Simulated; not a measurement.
Molecular dynamics on a 2×2×2 supercell (32 atoms) of ScF3 (Pm-3m), relaxed with r2SCAN. Forces come from r2SCAN: a Nosé-Hoover thermostat at fixed volume, 800 K, steps of 2 fs. Computed, non-magnetic; the trajectory is short and the cell small, so nothing here is a converged average.

```yaml
crystal:
  lattice:
    - [5.6987198726, 3.2901574524, 4.653474973]
    - [-5.6987198726, 3.2901574524, 4.653474973]
    - [0.0, -6.580314905, 4.6534749729]
  atoms:
    - { symbol: Sc, position: [0.0, 0.0, 0.0] }
    - { symbol: F, position: [0.25, 0.0, 0.5] }
    - { symbol: F, position: [0.5, 0.25, 0.0] }
    - { symbol: F, position: [0.0, 0.5, 0.25] }
    - { symbol: Sc, position: [0.0, 0.0, 0.5] }
    - { symbol: F, position: [0.25, 0.0, 1.0] }
    - { symbol: F, position: [0.5, 0.25, 0.5] }
    - { symbol: F, position: [0.0, 0.5, 0.75] }
    - { symbol: Sc, position: [0.0, 0.5, 0.0] }
    - { symbol: F, position: [0.25, 0.5, 0.5] }
    - { symbol: F, position: [0.5, 0.75, 0.0] }
    - { symbol: F, position: [0.0, 1.0, 0.25] }
    - { symbol: Sc, position: [0.0, 0.5, 0.5] }
    - { symbol: F, position: [0.25, 0.5, 1.0] }
    - { symbol: F, position: [0.5, 0.75, 0.5] }
    - { symbol: F, position: [0.0, 1.0, 0.75] }
    - { symbol: Sc, position: [0.5, 0.0, 0.0] }
    - { symbol: F, position: [0.75, 0.0, 0.5] }
    - { symbol: F, position: [1.0, 0.25, 0.0] }
    - { symbol: F, position: [0.5, 0.5, 0.25] }
    - { symbol: Sc, position: [0.5, 0.0, 0.5] }
    - { symbol: F, position: [0.75, 0.0, 1.0] }
    - { symbol: F, position: [1.0, 0.25, 0.5] }
    - { symbol: F, position: [0.5, 0.5, 0.75] }
    - { symbol: Sc, position: [0.5, 0.5, 0.0] }
    - { symbol: F, position: [0.75, 0.5, 0.5] }
    - { symbol: F, position: [1.0, 0.75, 0.0] }
    - { symbol: F, position: [0.5, 1.0, 0.25] }
    - { symbol: Sc, position: [0.5, 0.5, 0.5] }
    - { symbol: F, position: [0.75, 0.5, 1.0] }
    - { symbol: F, position: [1.0, 0.75, 0.5] }
    - { symbol: F, position: [0.5, 1.0, 0.75] }
kpoints:
  mp_grid: { grid: [2, 2, 2] }
hamiltonian:
  xc: r2scan
scf:
  occupations: { method: fermi_dirac, width: 0.069 }
md:
  ensemble: nvt_nose_hoover
  temperature: 800
  timestep: 2.0
  n_steps: 40
  initial_velocities: maxwell_boltzmann
  seed: 9004
```

Command: `dft run input.yaml --threads 4 --pin off --max-ram 3686MiB --backend cpu --events-out ev --progress --plain --runs-dir out`. It ended after 7.6 min on 4 threads of Arm Neoverse V2, with other jobs on the host, load about 0.6 per core; peak host memory 3.2 GiB.

| step | t (fs) | T (K) | free energy F from step 0 (meV/atom) | kinetic energy (meV/atom) | largest force (eV/Å) |
| --- | --- | --- | --- | --- | --- |
| 0 | 0 | 800 | 0.0 | 100.2 | 0.00 |
| 1 | 2 | 788 | 1.5 | 98.7 | 0.56 |
| 2 | 4 | 754 | 5.8 | 94.5 | 1.10 |
| 3 | 6 | 702 | 12.3 | 88.0 | 1.61 |
| 4 | 8 | 639 | 20.4 | 80.0 | 2.07 |
| 5 | 10 | 570 | 29.0 | 71.4 | 2.48 |
| 6 | 12 | 505 | 37.3 | 63.2 | 2.82 |
| 7 | 14 | 449 | 44.4 | 56.2 | 3.09 |
| 8 | 16 | 406 | 49.8 | 50.9 | 3.28 |
| 9 | 18 | 379 | 53.3 | 47.5 | 3.38 |
| 10 | 20 | 368 | 54.7 | 46.1 | 3.40 |
| 11 | 22 | 370 | 54.6 | 46.3 | 3.33 |
| 12 | 24 | 382 | 53.2 | 47.8 | 3.17 |
| 13 | 26 | 400 | 51.1 | 50.0 | 2.93 |
| 14 | 28 | 420 | 48.8 | 52.6 | 2.62 |
| 15 | 30 | 439 | 46.5 | 55.0 | 2.34 |
| 16 | 32 | 456 | 44.7 | 57.1 | 2.04 |
| 17 | 34 | 468 | 43.5 | 58.6 | 1.73 |
| 18 | 36 | 474 | 43.0 | 59.4 | 1.46 |
| 19 | 38 | 474 | 43.3 | 59.3 | 1.45 |
| 20 | 40 | 467 | 44.5 | 58.5 | 1.42 |
| 21 | 42 | 454 | 46.6 | 56.8 | 1.53 |
| 22 | 44 | 434 | 49.4 | 54.4 | 1.79 |
| 23 | 46 | 409 | 52.9 | 51.2 | 2.19 |
| 24 | 48 | 380 | 57.0 | 47.6 | 2.53 |
| 25 | 50 | 349 | 61.2 | 43.7 | 2.79 |

The temperature goes from 800 K to 349 K in 50 fs. The thermostat hasn't had time to restore it. The atoms start on their lattice sites with kinetic energy alone, so much of it first passes into potential energy. By the last step the atoms have moved 0.27 Å in the root mean square, the drift of the whole cell taken out, 0.51 Å at most. The job's limit cut the run after 25 of 40 steps.

Positions (Å) and forces (eV/Å) at step 25:
```
Sc  -0.002  -0.052  -0.028    -0.118   0.849  -1.272
F    1.588  -2.125   3.147     0.469   0.249   0.781
F    1.451   2.625   3.432    -0.001  -0.167  -0.227
F   -3.042   0.043   3.672     0.124  -0.169   0.250
Sc   0.052  -3.040   2.486    -0.777  -1.776  -0.025
F    1.466  -5.770   5.588     0.167   0.205   0.889
F    1.375  -0.988   5.635     0.210  -0.067  -0.316
F   -2.809  -3.452   5.785     0.040   0.123  -0.239
Sc  -2.817   1.518   2.309    -1.239   0.345   0.536
F   -1.630  -0.828   6.146     0.528  -0.014  -0.534
F   -1.533   4.064   5.763     0.313  -0.045  -0.115
F   -5.765   1.561   5.630     0.098  -0.502   0.455
Sc  -3.025  -1.693   4.784     0.263   0.705   1.021
F   -1.351  -4.005   7.979    -0.357  -0.559  -0.060
F   -1.229   0.744   8.269    -0.262   0.566  -0.115
F   -5.807  -1.574   8.221    -0.116   0.606   0.226
Sc   2.809   1.712   2.335     0.083   0.279  -1.589
F    4.213  -0.650   5.992    -0.101  -0.088  -0.118
F    4.065   3.707   5.882     0.794  -0.010  -0.356
F    0.409   1.631   5.672    -0.669  -0.897   0.371
Sc   3.028  -1.586   4.699     0.782  -0.092  -1.575
F    4.243  -3.933   7.964    -0.047  -0.089  -0.013
F    4.224   1.150   8.304     1.108  -0.552  -0.676
F    0.310  -1.633   8.029    -0.232  -1.255   0.928
Sc  -0.028   3.268   4.639     0.250   0.697   0.355
F    1.339   0.709   8.329     0.067   0.030  -0.681
F    1.280   5.638   8.005     0.252   0.289   0.218
F   -2.894   3.447   8.105     0.241  -0.820   0.843
Sc   0.151  -0.160   6.861    -1.834   1.977   0.730
F    1.297  -2.558  10.584     0.355   0.372  -0.122
F    1.405   2.292  10.844    -0.413   0.386  -0.371
F   -2.999  -0.014  10.160     0.021  -0.576   0.800
```
